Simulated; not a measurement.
A point defect in AlGaN2

Level of theory: DFT PBE, scalar-relativistic, plane waves, PAW. (420 eV cutoff, 3×3×3 k-mesh, Gaussian smearing of 0.01 eV, collinear spin)

Host crystal, relaxed:

```xyz
4
Lattice="3.1683 0.0000 0.0000 0.0000 3.1683 0.0000 0.0000 0.0000 4.4631" Properties=species:S:1:pos:R:3 pbc="T T T"
Al    1.5841    1.5841    2.2316
Ga    0.0000    0.0000    0.0000
N     1.5841    0.0000    3.2950
N     0.0000    1.5841    1.1681
```

Supercell of 8 atoms, rows in host cell vectors: 0 0 1; 1 -1 0; 1 1 0. Atoms relax at the host's cell, keeping the symmetry that the supercell leaves at the site. The cell is small, so energies carry finite-size errors of tenths of an eV. The host's Kohn–Sham gap is 2.65 eV. Atoms are taken from and returned to the elements' standard states. Charged cells are corrected for image charges with the computed static dielectric tensor (mean 9.6) and aligned with the host's potential at far atoms (alignment terms reach 0.30 eV; the program doubts the alignment in some charges, where it is up to 0.30 eV). No band-filling term is added, and the Fermi level counts from the host's valence band top.

The defect is a foreign atom on a Ga site at (0.000, 0.000, 0.000) of the host cell.

```json
{"charge": "+1", "E_f at the valence band top (eV)": "-0.31", "over the neutral state (eV)": "-1.67", "moment (μB)": "2.00", "largest move (Å)": "0.07", "atoms near the site": "4 N at 1.90 Å"}
{"charge": "0", "E_f at the valence band top (eV)": "1.36", "over the neutral state (eV)": "0.00", "moment (μB)": "3.00", "largest move (Å)": "0.01", "atoms near the site": "4 N at 1.96 Å"}
{"charge": "-1", "E_f at the valence band top (eV)": "4.35", "over the neutral state (eV)": "2.99", "moment (μB)": "4.00", "largest move (Å)": "0.04", "atoms near the site": "4 N at 2.01 Å"}
```

Among the charges computed the stable one is +1 at the valence band top, changing to 0 at 1.67 eV. In charge -1 the extra carrier would gain by moving to a band edge of the host, so it isn't bound in the gap. In charge 0 the cell has partly filled bands: a level of the defect may be part filled, the carrier may sit in the host's bands, or levels may cross between the k points, so transitions that involve it are doubtful.

Task: Which element is it? Judge by the nearest distance in charge 0 and covalent radii.
A. Ta
B. Hf
C. Re
D. Be
E. Cr

Result: E. The nearest neighbour is N at 1.96 Å, and the summed covalent radii with N are 1.67 Å for Be, 2.10 Å for Cr, 2.46 Å for Hf, 2.22 Å for Re, 2.41 Å for Ta, so Cr fits best. Bonds can miss such sums by a tenth of an ångström or more.

Cost: 8 of the runs behind this needed 0.58 to 28 s of wall time each (median 3.9 s), on 1 to 4 threads of Intel Xeon 6975P-C (Granite Rapids), where recorded. For example: PBE single point, 0.58 s on 4 threads; PBE relaxation (3 runs), 3.6 to 4.4 s each on 4 threads. This isn't a like-for-like benchmark. Some machines were shared with other jobs. The program was a development build.
